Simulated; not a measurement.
# ZrIr3: relaxation and properties, part 2 of 2

This session takes ZrIr3 and sets out to find the equilibrium cell, compute bands, density of states and charges and compare with the cell as listed.

DFT PBE, scalar-relativistic, plane waves, PAW.

## 4. Static run: bands, density of states and charges

The input, input.yaml:

```yaml
crystal:
  lattice:
    - [3.9769214633, 0.0, 0.0]
    - [0.0, 3.9769214633, 0.0]
    - [0.0, 0.0, 3.9769214633]
  atoms:
    - { symbol: Zr, position: [0.0, 0.0, 0.0] }
    - { symbol: Ir, position: [0.0, 0.5, 0.5] }
    - { symbol: Ir, position: [0.5, 0.0, 0.5] }
    - { symbol: Ir, position: [0.5, 0.5, 0.0] }
basis:
  ecutwfc: 420
kpoints:
  mp_grid: { grid: [10, 10, 10] }
  band_path:
    path:
      - [[0.0, 0.0, 0.0], [0.0, 0.5, 0.0], [0.5, 0.5, 0.0], [0.0, 0.0, 0.0], [0.5, 0.5, 0.5], [0.0, 0.5, 0.0]]
      - [[0.5, 0.5, 0.5], [0.5, 0.5, 0.0]]
    npoints: 14
hamiltonian:
  xc: pbe
scf:
  occupations: { method: gaussian, width: 0.1 }
  n_extra_bands: 10
output:
  forces: true
  stress: true
  eigenvalues: true
  populations: true
  dos: { projected: true, de: 0.02, nscf_kmesh: { grid: [15, 15, 15] } }
  bader: true
  write_density: true
  write_potential: true
  elf: true
  volumetric_format: npy
```

Command:

```console
> dft run input.yaml --threads 1 --pin off --max-ram 2560MiB --backend cpu --events-out ev --progress --plain --runs-dir out
```

Log:

```text
Warning: RAYON_NUM_THREADS=1 ignored (pool sized by the plan → 1); use --threads N
scf.n_extra_bands = 10 over 32 filled bands (N_el = 63.0): the run solves 42 bands
Engine: dft, x86_64-unknown-linux-gnu
Pseudopotentials: kind: paw
Pseudopotential: Zr, paw, valence charge 12, recommended cutoff 420 eV (normal), Zr.paw
Pseudopotential: Ir, paw, valence charge 17, recommended cutoff 420 eV (normal), Ir.paw
Functional definition: PBE
  parameter kappa = 0.804
  parameter beta = 0.06672455060314922
  exchange = pbe_x(kappa = kappa, mu = beta*pi^2/3)
  correlation = pbe_c(beta = beta)
Crystal: 4 atoms, lattice volume = 62.899 Å³
Basis set: ecut = 420 eV, 1237 PW (Γ), exchange–correlation on 54×54×54 points (8 copies of the dense FFT grid, shifted against one another)
Bands: 42, of which v1, the nominal top of the filled ones, is band 32 counted from 1 (31 counted from 0)
Symmetry: 48 space group operations
Space group: Pm-3m (ITA 221), of the structure as read, at distance tolerance 4.0e-5 Å
k-points: 56 of 1000
Non-local potential: Zr, projectors of the file, l = 0: 3, l = 1: 2, l = 2: 2, l = 3: 2
Non-local potential: Ir, projectors of the file, l = 0: 3, l = 1: 2, l = 2: 2, l = 3: 1
PAW form: soft (Blöchl's): semilocal exchange-correlation on the pseudo side does not see the compensation charge
PAW one-centre angular grid: Zr, 590 points (default); XC on 64 Gauss nodes
PAW one-centre angular grid: Ir, 590 points (default); XC on 64 Gauss nodes
Initial density: superposition of atomic densities (neutral atoms: chi_scale 0, normalization atom), corrected by the library's trained network
Initial wavefunctions: pseudopotential atomic-orbital guess
Functional: x = pbe(κ = 0.804, μ = 0.2195149727645171), c = pbe(β = 0.06672455060314922)
SCF iter   1: F=—  HF=-39992.713969 eV  |F-HF|=—  |Δ(HF+E_count)|=         —  Δρ=5.59e-3  dr2=9.28e-3  ethr=1.77e-3  ⟨swp⟩=5.4  Hψ=7811  notcnv=0  defer=56
preconditioner: auto → Kerker (q_TF=auto, 2.729 Å⁻¹)  [metal: Δε(μ)=0.006 eV  Ē_g=11.647 eV  σ=0.100 eV  W_gap=0.03  n_scr=18 (ndim 8)  ℏωp=28.5 eV  f_vac=0.000  D(μ)=2.99/eV (n_scr^D=26)]
SCF iter   2: F=—  HF=-39992.716024 eV  |F-HF|=—  |Δ(HF+E_count)|=   2.06e-3  Δρ=2.77e-3  dr2=2.38e-3  ethr=1.47e-5  ⟨swp⟩=2.0  Hψ=3578  notcnv=0  defer=56
SCF iter   3: F=—  HF=-39992.716258 eV  |F-HF|=—  |Δ(HF+E_count)|=   2.34e-4  Δρ=3.50e-4  dr2=7.45e-5  ethr=3.78e-6  ⟨swp⟩=1.6  Hψ=2534  notcnv=0  defer=56
SCF iter   4: F=—  HF=-39992.716324 eV  |F-HF|=—  |Δ(HF+E_count)|=   6.55e-5  Δρ=6.96e-5  dr2=2.09e-6  ethr=1.18e-7  ⟨swp⟩=2.2  Hψ=2916  notcnv=0  defer=56
SCF iter   5: F=—  HF=-39992.716324 eV  |F-HF|=—  |Δ(HF+E_count)|=   1.17e-7  Δρ=1.63e-5  dr2=1.65e-7  ethr=3.31e-9  ⟨swp⟩=2.3  Hψ=3234  notcnv=0  defer=56
SCF iter   6: F=-39992.716324 eV  HF=-39992.716324 eV  |F-HF|=1.52e-9  |Δ(HF+E_count)|=   2.49e-8  Δρ=2.92e-6  dr2=4.96e-9  ethr=1.59e-10  ⟨swp⟩=11.2  Hψ=13516  notcnv=0
SCF 1 converged in 6 iterations: F = -39992.716324 eV  dr2 = 4.96e-9
NSCF: frozen V_eff on 86 k-points
NSCF: frozen V_eff on 120 k-points
SCF converged after 6 iterations
Free energy (F): -39992.716324 eV
Harris-Foulkes:  -39992.716324 eV  (|F-HF|=1.52e-9)
Internal energy: -39992.701579 eV  (E = F + TS)
E sigma→0 (E₀):  -39992.708951 eV
Entropy (-TS):   -0.014745 eV (-3.686 meV/atom)
Fermi energy:    21.866568 eV
--- Per-component energies (eV) ---
  E_band       = -398.874040
  E_kinetic    = 2203.603985
  E_local      = -4148.535755  (includes V_loc(G=0)·N_el)
  E_nonlocal   = 296.794430
  E_hartree    = 1559.294099
  E_xc         = -967.398530
  E_vxc        = -1093.608380  (∫ρ·V_xc dr)
  E_paw        = -30623.810956  (= ΣΔE_a)
  E_vpaw       = -775.716281  (= ΣTr[D̂ρ^β])
  E_aug_tail   = 0.000210  (compensation charges beyond the density's cutoff)
  E_ewald      = -8312.649062
  E_smearing   = -0.014745  (= −TS)
  E_closure    = 0.000000  (closes the sum)
  Σ components = -39992.716324   (vs F -39992.716324, Δ=0.00e0)
--- Forces (eV/Å), atoms counted from 1 ---
  atom   1  Zr     0.00000000    -0.00000000    -0.00000000
  atom   2  Ir     0.00000000     0.00000000     0.00000000
  atom   3  Ir    -0.00000000    -0.00000000     0.00000000
  atom   4  Ir     0.00000000    -0.00000000    -0.00000000
  max |Σ_I F_I| component: 5.68e-29 eV/Å
--- Stress (GPa, compression-positive) ---
        0.000343       0.000000       0.000000
        0.000000       0.000343       0.000000
        0.000000       0.000000       0.000343
  P = ⅓ Tr σ = 0.0003 GPa (0.003 kbar)
--- Band table (eV; the first three rows and the last of 56) ---
  k-point 0: bands = ["-69.9903", "-69.9501", "-69.9501", "-27.0467", "-27.0467", "-27.0467", "-26.7971", "-26.7971", "-26.7971", "-26.6789", "-26.6789", "-26.6789", "-26.2927", "-4.3776", "-4.3776", "-4.3776", "13.0219", "15.8189", "15.8189", "16.0149", "16.4094", "16.4094", "16.4094", "19.6933", "19.6933", "19.6933", "21.8534", "21.8534", "23.1194", "23.6716", "23.6716", "23.6716", "24.8583", "24.8583", "24.8583", "26.1178", "26.1178", "27.6898", "27.6898", "27.6898", "32.7164", "32.7164"]
  k-point 1: bands = ["-69.9894", "-69.9510", "-69.9501", "-27.0416", "-27.0416", "-27.0415", "-26.7986", "-26.7986", "-26.7976", "-26.6953", "-26.6826", "-26.6826", "-26.2816", "-4.3898", "-4.3797", "-4.3797", "13.1628", "15.8992", "15.9336", "16.1037", "16.4648", "16.5046", "16.5046", "19.5952", "19.7581", "19.7581", "21.7314", "21.8695", "22.9713", "22.9713", "22.9797", "23.6721", "24.1098", "25.1853", "25.1853", "26.0184", "26.2257", "27.6700", "27.8134", "27.8134", "31.4223", "32.9709"]
  k-point 2: bands = ["-69.9869", "-69.9535", "-69.9501", "-27.0274", "-27.0274", "-27.0261", "-26.8034", "-26.8034", "-26.7987", "-26.7373", "-26.6923", "-26.6923", "-26.2552", "-4.4217", "-4.3853", "-4.3853", "13.5723", "16.1023", "16.2649", "16.3631", "16.6262", "16.7872", "16.7872", "19.3240", "19.9359", "19.9359", "21.3862", "21.8728", "21.8728", "21.8946", "22.5776", "22.7238", "23.6732", "25.0310", "25.0310", "25.7565", "26.0266", "27.6229", "28.5185", "28.5185", "30.3950", "33.3454"]
  k-point 55: bands = ["-69.9634", "-69.9634", "-69.9634", "-27.1831", "-26.9905", "-26.9905", "-26.9905", "-26.7179", "-26.7179", "-26.6697", "-26.6697", "-26.6697", "-26.2842", "-4.4257", "-4.4257", "-4.4257", "15.5118", "15.5118", "15.5118", "16.5496", "18.9221", "18.9221", "18.9221", "19.6341", "19.6341", "19.6341", "20.2443", "20.2443", "21.7783", "22.9660", "22.9660", "22.9660", "23.1669", "23.1669", "23.1669", "25.4434", "25.4434", "25.4434", "26.7815", "26.7815", "30.9379", "30.9379"]
--- Löwdin populations: 4 sites ---
  site symbol       q [e]
     0     Zr     12.0387
     1     Ir     16.7875
     2     Ir     16.7875
     3     Ir     16.7875
  spilling = 0.009502 (of n_electrons = 63.000000)
--- Bader charges: 4 sites ---
  site symbol  charge [e]  shift [e]
     0     Zr      1.7501     0.0011
     1     Ir     -0.5834     0.0004
     2     Ir     -0.5834     0.0004
     3     Ir     -0.5834     0.0004
  estimated error of the sums over rays = 2.7e-4 e
```

It took 51 s on 1 thread of Intel Xeon Platinum 8259CL at 2.50GHz (Skylake/Cascade Lake), shared host; peak memory 0.52 GiB.

Per atom:

```
atom  Löwdin electrons  Bader charge (e)  Bader volume (Å³)
 Zr1             12.04             +1.75               11.2
 Ir2             16.79             -0.58               17.2
 Ir3             16.79             -0.58               17.2
 Ir4             16.79             -0.58               17.2
```

The Löwdin counts miss 0.60 of the 63 electrons, which the atomic orbitals do not span, so they are no charges.

From bands.tsv, the levels nearest the Fermi level at the path's corners, in eV from the Fermi level:

```
point  band 28  band 29  band 30  band 31  band 32  band 33  band 34  band 35
    Γ    -0.01     1.25     1.80     1.80     1.80     2.99     2.99     2.99
    X    -1.60    -1.14    -1.02    -1.02     0.32     1.68     1.68     1.81
    M    -1.61    -1.51    -1.51    -1.51    -0.72    -0.62     2.47     2.47
    Γ    -0.01     1.25     1.80     1.80     1.80     2.99     2.99     2.99
    R    -1.62    -0.09     1.10     1.10     1.10     1.30     1.30     1.30
    X    -1.60    -1.14    -1.02    -1.02     0.32     1.68     1.68     1.81
    R    -1.62    -0.09     1.10     1.10     1.10     1.30     1.30     1.30
    M    -1.61    -1.51    -1.51    -1.51    -0.72    -0.62     2.47     2.47
```

States per cell in windows of 1 eV, from dos.tsv and pdos.tsv (zero at the Fermi level):

```csv
from,to,total,Zr 4d,Ir 6s,Ir 5d
-8,-7,0.38,0.00,0.25,0.02
-7,-6,1.23,0.11,0.64,0.36
-6,-5,3.57,0.54,0.66,2.17
-5,-4,4.96,0.45,0.24,4.03
-4,-3,4.66,0.40,0.13,3.96
-3,-2,5.55,0.47,0.30,4.56
-2,-1,6.23,0.65,0.18,5.17
-1,0,4.33,0.49,0.14,3.33
0,1,1.88,0.15,0.05,1.50
1,2,1.15,0.11,0.02,0.97
2,3,4.13,2.18,0.28,1.40
3,4,3.93,1.92,0.41,1.37
4,5,1.43,0.85,0.10,0.28
5,6,0.82,0.41,0.04,0.15
```

Below -8 eV lie 32 or so more states.

Density in a lattice plane of the grid's cell (edges 3.98 and 3.98 Å, at 0.000 of the third edge), which holds Zr and Ir.

Values in e/Å³, 12 rows by 12 columns:
```
3.92 3.75 1.94 0.45 0.22 0.19 0.20 0.19 0.22 0.45 1.94 3.75
2.56 1.94 0.86 0.33 0.28 0.30 0.32 0.30 0.28 0.33 0.86 1.94
0.56 0.45 0.33 0.33 0.48 0.69 0.81 0.69 0.48 0.33 0.33 0.45
0.21 0.22 0.28 0.48 1.27 2.95 3.97 2.95 1.27 0.48 0.28 0.22
0.17 0.19 0.30 0.69 2.95 6.82 8.25 6.82 2.95 0.69 0.30 0.19
0.17 0.20 0.32 0.81 3.97 8.25 8.92 8.25 3.97 0.81 0.32 0.20
0.17 0.19 0.30 0.69 2.95 6.82 8.25 6.82 2.95 0.69 0.30 0.19
0.21 0.22 0.28 0.48 1.27 2.95 3.97 2.95 1.27 0.48 0.28 0.22
0.56 0.45 0.33 0.33 0.48 0.69 0.81 0.69 0.48 0.33 0.33 0.45
2.56 1.94 0.86 0.33 0.28 0.30 0.32 0.30 0.28 0.33 0.86 1.94
3.92 3.75 1.94 0.45 0.22 0.19 0.20 0.19 0.22 0.45 1.94 3.75
2.68 3.92 2.56 0.56 0.21 0.17 0.17 0.17 0.21 0.56 2.56 3.92
```
Columns run along the first of these edges and rows up along the second, over one cell in 12 and 12 even steps from the bottom left corner. Atoms in the plane (fractional): Zr at (0.00, 0.00), Ir at (0.50, 0.50).

ELF in the same plane.

Ten even steps from ' ' (0.00) to '@' (0.81):
```
::==##@@@@##--....::::------::::....--##@@@@##==
##%%@@@@%%++::....::----------::....::++%%@@@@%%
@@@@@@%%**--..::::--------------::::..--**%%@@@@
%%%%**++--::::----==----------==----::::--++**%%
----::::..::--==========--==========--::..::::--
........::--====++++++******++++++====--::......
....::::--====++**##%%%%%%%%%%##**++====--::::..
::::::----====++##%%%%%%##%%%%%%##++====----::::
::::--------==++##%%##**++**##%%##++==--------::
::------------++##%%##++--++##%%##++------------
::::--------==++##%%##**++**##%%##++==--------::
::::::----====++##%%%%%%##%%%%%%##++====----::::
....::::--====++**##%%%%%%%%%%##**++====--::::..
........::--====++++++******++++++====--::......
----::::..::--==========--==========--::..::::--
%%%%**++--::::----==----------==----::::--++**%%
@@@@@@%%**--..::::--------------::::..--**%%@@@@
##%%@@@@%%++::....::----------::....::++%%@@@@%%
::==##@@@@##--....::::------::::....--##@@@@##==
  ..**%%@@##--......::::::::::......--##@@%%**..
```
Columns run along the first of these edges and rows up along the second, over one cell in 24 and 20 even steps from the bottom left corner. Atoms in the plane (fractional): Zr at (0.00, 0.00), Ir at (0.50, 0.50).

Both are smooth fields of the valence electrons: close to the nuclei they are not physical.

## 5. Back to the database's cell

The input, input.yaml:

```yaml
crystal:
  lattice:
    - [3.94, 0.0, 0.0]
    - [0.0, 3.94, 0.0]
    - [0.0, 0.0, 3.94]
  atoms:
    - { symbol: Zr, position: [0.0, 0.0, 0.0] }
    - { symbol: Ir, position: [0.0, 0.5, 0.5] }
    - { symbol: Ir, position: [0.5, 0.0, 0.5] }
    - { symbol: Ir, position: [0.5, 0.5, 0.0] }
basis:
  ecutwfc: 420
kpoints:
  mp_grid: { grid: [10, 10, 10] }
hamiltonian:
  xc: pbe
scf:
  occupations: { method: gaussian, width: 0.1 }
output:
  forces: true
  stress: true
  eigenvalues: true
  populations: true
  write_density: true
  write_potential: true
  elf: true
  volumetric_format: npy
```

Command:

```console
> dft run input.yaml --threads 1 --pin off --max-ram 2560MiB --backend cpu --events-out ev --progress --plain --runs-dir out
```

Log, cut to the lines that bear on the results:

```text
Warning: RAYON_NUM_THREADS=1 ignored (pool sized by the plan → 1); use --threads N
[...]
[... 4 set-up lines as earlier in the session ...]
[...]
Crystal: 4 atoms, lattice volume = 61.163 Å³
Basis set: ecut = 420 eV, 1213 PW (Γ), exchange–correlation on 54×54×54 points (8 copies of the dense FFT grid, shifted against one another)
Bands: 38, of which v1, the nominal top of the filled ones, is band 32 counted from 1 (31 counted from 0)
[... 2 set-up lines as earlier in the session ...]
k-points: 56 of 1000
[...]
SCF iter   1: F=—  HF=-39992.672055 eV  |F-HF|=—  |Δ(HF+E_count)|=         —  Δρ=5.77e-3  dr2=1.10e-2  ethr=1.77e-3  ⟨swp⟩=4.9  Hψ=6757  notcnv=0
[...]
SCF converged after 6 iterations
Free energy (F): -39992.673767 eV
[...]
E sigma→0 (E₀):  -39992.666620 eV
Entropy (-TS):   -0.014294 eV (-3.574 meV/atom)
Fermi energy:    22.624006 eV
[...]
--- Forces (eV/Å), atoms counted from 1 ---
  atom   1  Zr    -0.00000000     0.00000000     0.00000000
  atom   2  Ir     0.00000000     0.00000000    -0.00000000
  atom   3  Ir     0.00000000    -0.00000000     0.00000000
  atom   4  Ir     0.00000000    -0.00000000     0.00000000
[...]
--- Stress (GPa, compression-positive) ---
        8.074470       0.000000       0.000000
        0.000000       8.074470       0.000000
        0.000000       0.000000       8.074470
  P = ⅓ Tr σ = 8.0745 GPa (80.745 kbar)
--- Band table (eV; the first three rows and the last of 56) ---
[...]
--- Löwdin populations: 4 sites ---
  site symbol       q [e]
     0     Zr     12.0713
     1     Ir     16.7789
     2     Ir     16.7789
     3     Ir     16.7789
  spilling = 0.009395 (of n_electrons = 63.000000)
```

Wall time 8 s (1 thread of Intel Xeon Platinum 8259CL at 2.50GHz (Skylake/Cascade Lake), shared host); peak memory 0.46 GiB.

Per atom:

```
atom  Löwdin electrons
 Zr1             12.07
 Ir2             16.78
 Ir3             16.78
 Ir4             16.78
```

The Löwdin counts miss 0.59 of the 63 electrons, which the atomic orbitals do not span, so they are no charges.

Density in a lattice plane of the grid's cell (edges 3.94 and 3.94 Å, at 0.000 of the third edge), which holds Zr and Ir.

Values in e/Å³, 12 rows by 12 columns:
```
3.92 3.77 1.99 0.48 0.23 0.20 0.21 0.20 0.23 0.48 1.99 3.77
2.61 1.99 0.90 0.35 0.29 0.32 0.33 0.32 0.29 0.35 0.90 1.99
0.59 0.48 0.35 0.35 0.50 0.72 0.85 0.72 0.50 0.35 0.35 0.48
0.22 0.23 0.29 0.50 1.32 3.03 4.06 3.03 1.32 0.50 0.29 0.23
0.18 0.20 0.32 0.72 3.03 6.88 8.28 6.88 3.03 0.72 0.32 0.20
0.18 0.21 0.33 0.85 4.06 8.28 8.93 8.28 4.06 0.85 0.33 0.21
0.18 0.20 0.32 0.72 3.03 6.88 8.28 6.88 3.03 0.72 0.32 0.20
0.22 0.23 0.29 0.50 1.32 3.03 4.06 3.03 1.32 0.50 0.29 0.23
0.59 0.48 0.35 0.35 0.50 0.72 0.85 0.72 0.50 0.35 0.35 0.48
2.61 1.99 0.90 0.35 0.29 0.32 0.33 0.32 0.29 0.35 0.90 1.99
3.92 3.77 1.99 0.48 0.23 0.20 0.21 0.20 0.23 0.48 1.99 3.77
2.69 3.92 2.61 0.59 0.22 0.18 0.18 0.18 0.22 0.59 2.61 3.92
```
Columns run along the first of these edges and rows up along the second, over one cell in 12 and 12 even steps from the bottom left corner. Atoms in the plane (fractional): Zr at (0.00, 0.00), Ir at (0.50, 0.50).

ELF in the same plane.

Ten even steps from ' ' (0.00) to '@' (0.81):
```
::==##@@@@##--....::::------::::....--##@@@@##==
##%%@@@@%%++::....::----------::....::++%%@@@@%%
@@@@@@%%**--..::::--------------::::..--**%%@@@@
%%%%##++--::::----==----------==----::::--++##%%
----::::..::--======================--::..::::--
........::--====++++**********++++====--::......
....::::--====++**##%%%%%%%%%%##**++====--::::..
::::::----====++##%%%%%%##%%%%%%##++====----::::
::----------==++##%%##**++**##%%##++==----------
::----------==++##%%##++--++##%%##++==----------
::----------==++##%%##**++**##%%##++==----------
::::::----====++##%%%%%%##%%%%%%##++====----::::
....::::--====++**##%%%%%%%%%%##**++====--::::..
........::--====++++**********++++====--::......
----::::..::--======================--::..::::--
%%%%##++--::::----==----------==----::::--++##%%
@@@@@@%%**--..::::--------------::::..--**%%@@@@
##%%@@@@%%++::....::----------::....::++%%@@@@%%
::==##@@@@##--....::::------::::....--##@@@@##==
  ..**%%@@##--......::::::::::......--##@@%%**..
```
Columns run along the first of these edges and rows up along the second, over one cell in 24 and 20 even steps from the bottom left corner. Atoms in the plane (fractional): Zr at (0.00, 0.00), Ir at (0.50, 0.50).

Both are smooth fields of the valence electrons: close to the nuclei they are not physical.

## 6. Outcome

This closing draws on all 2 parts. Changes of volume or cell count from the first structure of part 1.

| quantity | value |
| --- | --- |
| relaxed cell | a = 3.977 Å, b = 3.977 Å, c = 3.977 Å, α = 90.00°, β = 90.00°, γ = 90.00° |
| space group (0.01 Å) | Pm-3m (No. 221) |
| volume | 15.72 Å³/atom |
| formation energy (elements from runs with the same settings, not shown) | -0.73 eV/atom |
| gap | none (metal) |
| states at the Fermi level | 2.58 per eV per cell |
| Bader charges | Zr +1.75, Ir -0.58 e |
| listed cell | 10.6 meV/atom above the relaxed cell, 8.1 GPa, gap none (metal) |

**Reading.** The relaxed volume is 2.8 % larger than at the start. PBE usually gives cells somewhat too large. Bands cross the Fermi level: a metal at this level of theory. Of the projected weight within 0.25 eV of the Fermi level, the largest part is Ir 5d (79 %). Charge transfer between the atoms is strong (Bader charges up to 1.8 e). Held at the listed cell, the crystal is under 8.1 GPa and lies 10.6 meV/atom higher. These runs have no spin-orbit coupling; with Ir it would split and shift bands.
